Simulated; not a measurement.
The following input was run with an electronic-structure code.

```yaml
crystal:
  lattice:
    - [4.735791114, 0.0, 0.0]
    - [0.0, 4.735791114, 0.0]
    - [0.0, 0.0, 4.735791114]
  atoms:
    - { symbol: Ca, position: [0.5, 0.5, 0.0] }
    - { symbol: Ca, position: [0.0, 0.5, 0.5] }
    - { symbol: Ca, position: [0.5, 0.0, 0.5] }
    - { symbol: Ge, position: [0.0, 0.0, 0.0] }
    - { symbol: O, position: [0.5, 0.5, 0.5] }
basis:
  ecutwfc: 420
kpoints:
  mp_grid: { grid: [8, 8, 8] }
hamiltonian:
  xc: pbe
  dispersion: d3bj
scf:
  occupations: { method: gaussian, width: 0.1 }
output:
  forces: true
  stress: true
  eigenvalues: true
relax:
  adjacent_minimum: "off"
  f_tol: 0.005
  max_steps: 50
  cell: { stress_tol: 0.05 }
```

Command:
```bash
dft run input.yaml --threads 1 --pin off --max-ram 2560MiB --backend cpu --events-out ev --progress --plain --runs-dir out
```

Theory: DFT PBE+D3(BJ), scalar-relativistic, plane waves, PAW.

From the run's log, abridged:

```
Pseudopotentials: kind: paw
Pseudopotential: Ca, paw, valence charge 10, recommended cutoff 420 eV (normal)
Pseudopotential: Ge, paw, valence charge 14, recommended cutoff 420 eV (normal)
Pseudopotential: O, paw, valence charge 6, recommended cutoff 420 eV (normal)
Functional definition: PBE
Crystal: 5 atoms, lattice volume = 106.213 Å³
Basis set: ecut = 420 eV, 2103 PW (Γ), exchange–correlation on 64×64×64 points (8 copies of the dense FFT grid, shifted against one another)
Bands: 30, of which v1, the nominal top of the filled ones, is band 25 counted from 1 (24 counted from 0)
Symmetry: 48 space group operations
Space group: Pm-3m (ITA 221), of the structure as read, at distance tolerance 4.7e-5 Å
k-points: 35 of 512
Initial density: superposition of atomic densities (neutral atoms: chi_scale 0, normalization atom), corrected by the library's trained network
Initial wavefunctions: pseudopotential atomic-orbital guess
Functional: x = pbe(κ = 0.804, μ = 0.21951497), c = pbe(β = 0.06672455)
SCF iter   1: F=—  HF=-10319.845637 eV  |F-HF|=—  |Δ(HF+E_count)|=         —  Δρ=9.24e-4  dr2=1.60e-3  ethr=1.77e-3  ⟨swp⟩=8.1  Hψ=4874  notcnv=0
SCF iter   2: F=—  HF=-10319.846174 eV  |F-HF|=—  |Δ(HF+E_count)|=   5.37e-4  Δρ=6.50e-4  dr2=9.91e-4  ethr=3.20e-6  ⟨swp⟩=2.7  Hψ=2088  notcnv=0
SCF iter   3: F=—  HF=-10319.846231 eV  |F-HF|=—  |Δ(HF+E_count)|=   5.70e-5  Δρ=9.17e-4  dr2=7.04e-4  ethr=1.98e-6  ⟨swp⟩=2.0  Hψ=1301  notcnv=0  defer=6
SCF iter   4: F=—  HF=-10319.846069 eV  |F-HF|=—  |Δ(HF+E_count)|=   1.62e-4  Δρ=2.31e-4  dr2=7.23e-5  ethr=1.41e-6  ⟨swp⟩=2.0  Hψ=1201  notcnv=0  defer=1
SCF iter   5: F=—  HF=-10319.845619 eV  |F-HF|=—  |Δ(HF+E_count)|=   4.50e-4  Δρ=1.31e-4  dr2=1.69e-5  ethr=1.45e-7  ⟨swp⟩=2.0  Hψ=1791  notcnv=0
SCF iter   6: F=—  HF=-10319.845612 eV  |F-HF|=—  |Δ(HF+E_count)|=   7.22e-6  Δρ=5.04e-5  dr2=2.52e-6  ethr=3.38e-8  ⟨swp⟩=2.1  Hψ=1769  notcnv=0  defer=1
SCF iter   7: F=—  HF=-10319.845613 eV  |F-HF|=—  |Δ(HF+E_count)|=   1.13e-6  Δρ=1.54e-5  dr2=1.73e-7  ethr=5.05e-9  ⟨swp⟩=3.0  Hψ=1896  notcnv=0  defer=1
SCF iter   8: F=-10319.845613 eV  HF=-10319.845613 eV  |F-HF|=2.64e-8  |Δ(HF+E_count)|=   1.03e-8  Δρ=3.87e-6  dr2=1.75e-8  ethr=2.00e-10  ⟨swp⟩=7.6  Hψ=3991  notcnv=0
SCF 1 converged in 8 iterations: F = -10319.845613 eV  dr2 = 1.75e-8
relax step   1: F+E_penalty+E_count = -10319.84561336 eV  Δ(F+E_penalty+E_count) = +0.000e0 eV  max|allowed force component| = 2.861e-29 eV/Å  Δτ_max = 0.0000 Å  P = -2.302 GPa  Ω = 106.213 Å³  (8 SCF iters, dr2 threshold 1.00e-7 eV, accepted)
Crystal: 5 atoms, lattice volume = 101.174 Å³
Basis set: ecut = 420 eV, 1935 PW (Γ), exchange–correlation on 64×64×64 points (8 copies of the dense FFT grid, shifted against one another)
Initial density: handed on by an earlier stage of this run
Initial wavefunctions: those handed on with the density
SCF iter   1: F=—  HF=-10319.879239 eV  |F-HF|=—  |Δ(HF+E_count)|=         —  Δρ=1.69e-3  dr2=4.17e-3  ethr=8.08e-6  ⟨swp⟩=1.4  Hψ=5436  notcnv=0
SCF iter   2: F=—  HF=-10319.878344 eV  |F-HF|=—  |Δ(HF+E_count)|=   8.96e-4  Δρ=8.45e-4  dr2=4.81e-4  ethr=8.08e-6  ⟨swp⟩=3.0  Hψ=1796  notcnv=0
SCF iter   3: F=—  HF=-10319.877883 eV  |F-HF|=—  |Δ(HF+E_count)|=   4.60e-4  Δρ=4.04e-4  dr2=1.64e-4  ethr=9.61e-7  ⟨swp⟩=2.0  Hψ=1822  notcnv=0
SCF iter   4: F=—  HF=-10319.877949 eV  |F-HF|=—  |Δ(HF+E_count)|=   6.59e-5  Δρ=2.10e-4  dr2=6.42e-5  ethr=3.29e-7  ⟨swp⟩=2.0  Hψ=1745  notcnv=0
SCF iter   5: F=—  HF=-10319.877958 eV  |F-HF|=—  |Δ(HF+E_count)|=   8.21e-6  Δρ=6.29e-5  dr2=5.35e-6  ethr=1.28e-7  ⟨swp⟩=2.0  Hψ=1332  notcnv=0
SCF iter   6: F=—  HF=-10319.877957 eV  |F-HF|=—  |Δ(HF+E_count)|=   5.81e-7  Δρ=3.66e-5  dr2=1.25e-6  ethr=1.07e-8  ⟨swp⟩=2.0  Hψ=1822  notcnv=0
SCF iter   7: F=-10319.877957 eV  HF=-10319.877957 eV  |F-HF|=1.09e-7  |Δ(HF+E_count)|=   2.11e-7  Δρ=1.04e-5  dr2=2.49e-7  ethr=1.00e-9  ⟨swp⟩=4.7  Hψ=3572  notcnv=0
SCF 2 converged in 7 iterations: F = -10319.877957 eV  dr2 = 2.49e-7
relax step   2: F+E_penalty+E_count = -10319.87795670 eV  Δ(F+E_penalty+E_count) = -3.234e-2 eV  max|allowed force component| = 9.637e-30 eV/Å  Δτ_max = 0.0000 Å  P = +0.612 GPa  Ω = 101.174 Å³  energy of the carried Pulay correction = +3.854e-3 eV  (7 SCF iters, dr2 threshold 5.00e-7 eV, accepted)
Crystal: 5 atoms, lattice volume = 102.192 Å³
Basis set: ecut = 420 eV, 2007 PW (Γ), exchange–correlation on 64×64×64 points (8 copies of the dense FFT grid, shifted against one another)
SCF iter   1: F=—  HF=-10319.879560 eV  |F-HF|=—  |Δ(HF+E_count)|=         —  Δρ=3.54e-4  dr2=1.88e-4  ethr=3.58e-7  ⟨swp⟩=2.0  Hψ=5430  notcnv=0
SCF iter   2: F=—  HF=-10319.878970 eV  |F-HF|=—  |Δ(HF+E_count)|=   5.90e-4  Δρ=2.04e-4  dr2=4.87e-5  ethr=3.58e-7  ⟨swp⟩=3.0  Hψ=1822  notcnv=0
SCF iter   3: F=—  HF=-10319.878971 eV  |F-HF|=—  |Δ(HF+E_count)|=   5.38e-7  Δρ=7.08e-5  dr2=4.43e-6  ethr=9.73e-8  ⟨swp⟩=2.0  Hψ=1822  notcnv=0
SCF iter   4: F=—  HF=-10319.878971 eV  |F-HF|=—  |Δ(HF+E_count)|=   6.59e-7  Δρ=3.18e-5  dr2=1.23e-6  ethr=8.86e-9  ⟨swp⟩=2.0  Hψ=1822  notcnv=0
SCF iter   5: F=-10319.878972 eV  HF=-10319.878972 eV  |F-HF|=1.02e-7  |Δ(HF+E_count)|=   5.43e-7  Δρ=1.37e-5  dr2=2.33e-7  ethr=1.00e-9  ⟨swp⟩=5.0  Hψ=3954  notcnv=0
SCF 3 converged in 5 iterations: F = -10319.878972 eV  dr2 = 2.33e-7
relax step   3: F+E_penalty+E_count = -10319.87897165 eV  Δ(F+E_penalty+E_count) = -1.015e-3 eV  max|allowed force component| = 1.306e-29 eV/Å  Δτ_max = 0.0000 Å  P = -0.038 GPa  Ω = 102.192 Å³  energy of the carried Pulay correction = +3.060e-3 eV  (5 SCF iters, dr2 threshold 5.00e-7 eV, accepted)
Initial wavefunctions: pseudopotential atomic-orbital guess (no wavefunctions were taken with the density)
SCF iter   1: F=—  HF=-10319.877089 eV  |F-HF|=—  |Δ(HF+E_count)|=         —  Δρ=1.20e-4  dr2=1.98e-6  ethr=3.75e-7  ⟨swp⟩=3.0  Hψ=7504  notcnv=0
SCF iter   2: F=—  HF=-10319.876548 eV  |F-HF|=—  |Δ(HF+E_count)|=   5.40e-4  Δρ=6.41e-5  dr2=6.45e-7  ethr=3.95e-9  ⟨swp⟩=2.0  Hψ=1918  notcnv=0
SCF iter   3: F=—  HF=-10319.876550 eV  |F-HF|=—  |Δ(HF+E_count)|=   1.49e-6  Δρ=1.21e-5  dr2=1.31e-7  ethr=1.29e-9  ⟨swp⟩=2.1  Hψ=1641  notcnv=0
SCF iter   4: F=—  HF=-10319.876550 eV  |F-HF|=—  |Δ(HF+E_count)|=   2.62e-8  Δρ=4.15e-6  dr2=1.34e-8  ethr=2.61e-10  ⟨swp⟩=2.0  Hψ=1747  notcnv=0
SCF iter   5: F=—  HF=-10319.876550 eV  |F-HF|=—  |Δ(HF+E_count)|=  4.86e-10  Δρ=1.49e-6  dr2=3.60e-9  ethr=2.67e-11  ⟨swp⟩=2.0  Hψ=1332  notcnv=0
SCF iter   6: F=—  HF=-10319.876550 eV  |F-HF|=—  |Δ(HF+E_count)|=  1.35e-10  Δρ=3.35e-7  dr2=3.08e-10  ethr=7.20e-12  ⟨swp⟩=2.0  Hψ=1275  notcnv=0
SCF iter   7: F=—  HF=-10319.876550 eV  |F-HF|=—  |Δ(HF+E_count)|=  7.82e-11  Δρ=3.52e-7  dr2=7.92e-11  ethr=1.00e-12  ⟨swp⟩=2.0  Hψ=1822  notcnv=0
SCF iter   8: F=-10319.876550 eV  HF=-10319.876550 eV  |F-HF|=0.00e0  |Δ(HF+E_count)|=  1.46e-11  Δρ=6.29e-8  dr2=5.46e-12  ethr=1.00e-12  ⟨swp⟩=4.0  Hψ=3139  notcnv=0
SCF 4 converged in 8 iterations: F = -10319.876550 eV  dr2 = 5.46e-12
Crystal: 5 atoms, lattice volume = 102.064 Å³
SCF iter   1: F=—  HF=-10319.877228 eV  |F-HF|=—  |Δ(HF+E_count)|=         —  Δρ=5.28e-5  dr2=3.13e-6  ethr=6.28e-9  ⟨swp⟩=2.0  Hψ=5413  notcnv=0
SCF iter   2: F=—  HF=-10319.876680 eV  |F-HF|=—  |Δ(HF+E_count)|=   5.48e-4  Δρ=2.83e-5  dr2=1.07e-6  ethr=6.25e-9  ⟨swp⟩=2.0  Hψ=1927  notcnv=0
SCF iter   3: F=—  HF=-10319.876680 eV  |F-HF|=—  |Δ(HF+E_count)|=   8.41e-8  Δρ=1.69e-5  dr2=2.22e-7  ethr=2.14e-9  ⟨swp⟩=2.0  Hψ=1329  notcnv=0
SCF iter   4: F=—  HF=-10319.876680 eV  |F-HF|=—  |Δ(HF+E_count)|=   4.08e-8  Δρ=6.28e-6  dr2=3.37e-8  ethr=4.44e-10  ⟨swp⟩=2.1  Hψ=1343  notcnv=0
SCF iter   5: F=-10319.876680 eV  HF=-10319.876680 eV  |F-HF|=5.55e-9  |Δ(HF+E_count)|=   1.39e-8  Δρ=2.08e-6  dr2=6.90e-9  ethr=3.28e-11  ⟨swp⟩=4.0  Hψ=3153  notcnv=0
SCF 5 converged in 5 iterations: F = -10319.876680 eV  dr2 = 6.90e-9
relax step   5: F+E_penalty+E_count = -10319.87668040 eV  Δ(F+E_penalty+E_count) = -1.305e-4 eV  max|allowed force component| = 1.221e-29 eV/Å  Δτ_max = 0.0000 Å  P = -0.001 GPa  Ω = 102.064 Å³  energy of the carried Pulay correction = +9.752e-5 eV  (5 SCF iters, dr2 threshold 1.64e-8 eV, accepted)
SCF iter   1: F=—  HF=-10319.877097 eV  |F-HF|=—  |Δ(HF+E_count)|=         —  Δρ=1.90e-5  dr2=1.96e-7  ethr=4.02e-7  ⟨swp⟩=3.0  Hψ=7534  notcnv=0
SCF iter   2: F=—  HF=-10319.876551 eV  |F-HF|=—  |Δ(HF+E_count)|=   5.46e-4  Δρ=1.79e-5  dr2=2.15e-7  ethr=3.92e-10  ⟨swp⟩=3.0  Hψ=2296  notcnv=0
SCF iter   3: F=—  HF=-10319.876551 eV  |F-HF|=—  |Δ(HF+E_count)|=   2.56e-8  Δρ=8.88e-6  dr2=4.39e-8  ethr=3.92e-10  ⟨swp⟩=2.0  Hψ=1225  notcnv=0
SCF iter   4: F=—  HF=-10319.876551 eV  |F-HF|=—  |Δ(HF+E_count)|=   1.12e-8  Δρ=1.98e-6  dr2=1.61e-9  ethr=8.79e-11  ⟨swp⟩=2.0  Hψ=1228  notcnv=0
SCF iter   5: F=—  HF=-10319.876551 eV  |F-HF|=—  |Δ(HF+E_count)|=   2.78e-9  Δρ=3.54e-7  dr2=1.35e-10  ethr=3.22e-12  ⟨swp⟩=2.0  Hψ=1583  notcnv=0
SCF iter   6: F=-10319.876551 eV  HF=-10319.876551 eV  |F-HF|=1.64e-11  |Δ(HF+E_count)|=  1.64e-11  Δρ=1.90e-7  dr2=1.91e-11  ethr=1.00e-12  ⟨swp⟩=4.1  Hψ=3357  notcnv=0
SCF 6 converged in 6 iterations: F = -10319.876551 eV  dr2 = 1.91e-11
SCF converged after 6 iterations
Free energy (F): -10319.876551 eV
Harris-Foulkes:  -10319.876551 eV  (|F-HF|=1.64e-11)
Internal energy: -10319.875757 eV  (E = F + TS)
E sigma→0 (E₀):  -10319.876154 eV
Entropy (-TS):   -0.000794 eV (-0.159 meV/atom)
Fermi energy:    9.497011 eV
--- Per-component energies (eV) ---
  E_band       = -501.995807
  E_kinetic    = 1127.593607
  E_local      = -4746.304695  (includes V_loc(G=0)·N_el)
  E_nonlocal   = 657.283318
  E_hartree    = 1839.921714
  E_xc         = -564.801309
  E_vxc        = -677.409635  (∫ρ·V_xc dr)
  E_paw        = -4753.427801  (= ΣΔE_a)
  E_vpaw       = -543.004693  (= ΣTr[D̂ρ^β])
  E_aug_tail   = 0.002760  (compensation charges beyond the density's cutoff)
  E_ewald      = -3878.579669
  E_disp       = -1.563681  (pairwise vdW)
  E_smearing   = -0.000794  (= −TS)
--- Forces (eV/Å), atoms counted from 1 ---
  atom   1  Ca     0.00000000     0.00000000     0.00000000
  atom   2  Ca     0.00000000     0.00000000     0.00000000
  atom   3  Ca     0.00000000     0.00000000     0.00000000
  atom   4  Ge     0.00000000     0.00000000     0.00000000
  atom   5  O      0.00000000     0.00000000     0.00000000
--- Stress (GPa, compression-positive) ---
       -0.002420       0.000000       0.000000
        0.000000      -0.002420       0.000000
        0.000000       0.000000      -0.002420
  P = ⅓ Tr σ = -0.0024 GPa (-0.024 kbar)
--- Band table (eV; the first three rows and the last of 35) ---
  k-point 0: bands = ["-31.8024", "-31.6748", "-31.6748", "-14.0061", "-14.0061", "-14.0061", "-14.0025", "-14.0025", "-13.0921", "-13.0921", "-13.0921", "-12.7351", "-12.7351", "-12.7351", "-12.5878", "-12.5878", "-12.5878", "-9.7546", "1.2851", "5.1900", "5.1900", "5.1900", "9.4611", "9.4611", "9.5281", "9.5281", "9.5281", "10.1736", "10.1736", "10.1736"]
  k-point 1: bands = ["-31.7980", "-31.6790", "-31.6747", "-14.0068", "-14.0068", "-14.0061", "-14.0029", "-14.0024", "-13.0985", "-13.0808", "-13.0808", "-12.7385", "-12.7385", "-12.7364", "-12.6345", "-12.5953", "-12.5953", "-9.6688", "1.3486", "5.0272", "5.1691", "5.1691", "8.4334", "9.2349", "9.2349", "9.5861", "10.1082", "10.2301", "10.5894", "10.5894"]
  k-point 2: bands = ["-31.7859", "-31.6906", "-31.6746", "-14.0083", "-14.0083", "-14.0061", "-14.0039", "-14.0020", "-13.1163", "-13.0507", "-13.0507", "-12.7505", "-12.7505", "-12.7394", "-12.7353", "-12.6125", "-12.6125", "-9.4695", "1.5126", "4.6645", "5.1207", "5.1207", "7.3768", "8.8783", "8.8783", "9.9331", "10.3851", "10.5939", "11.3037", "11.3037"]
  k-point 34: bands = ["-31.7151", "-31.7151", "-31.7151", "-14.0063", "-14.0063", "-14.0063", "-14.0010", "-14.0010", "-13.9642", "-13.0023", "-13.0023", "-13.0023", "-12.5810", "-12.5810", "-12.5799", "-12.5799", "-12.5799", "-8.4131", "2.0536", "3.7874", "3.7874", "3.7874", "7.9761", "7.9761", "7.9761", "10.6245", "10.6245", "10.6245", "12.2578", "12.2578"]
--- Relaxed structure (4 steps of the walk, 4 accepted, 2 SCFs on fresh bases) ---
  F+E_penalty+E_count = -10319.87655115 eV   max|allowed force component| = 6.534e-30 eV/Å   (the final SCF, on the basis selected at the relaxed cell)
  cell:  # Å, volume = 102.0642 Å³
    - [4.67330855, 0.0, 0.0]
    - [0.0, 4.67330855, 0.0]
    - [0.0, 0.0, 4.67330855]
  atoms:
    - { symbol: Ca, position: [0.5, 0.5, 0.0] }
    - { symbol: Ca, position: [0.0, 0.5, 0.5] }
    - { symbol: Ca, position: [0.5, 0.0, 0.5] }
    - { symbol: Ge, position: [0.0, 0.0, 0.0] }
    - { symbol: O, position: [0.5, 0.5, 0.5] }
```

The relaxation met its thresholds.

The run took 94 s on 1 thread of Intel(R) Xeon(R) Processor @ 2.50GHz (Skylake/Cascade Lake), with other jobs on the host, peak memory 0.44 GiB.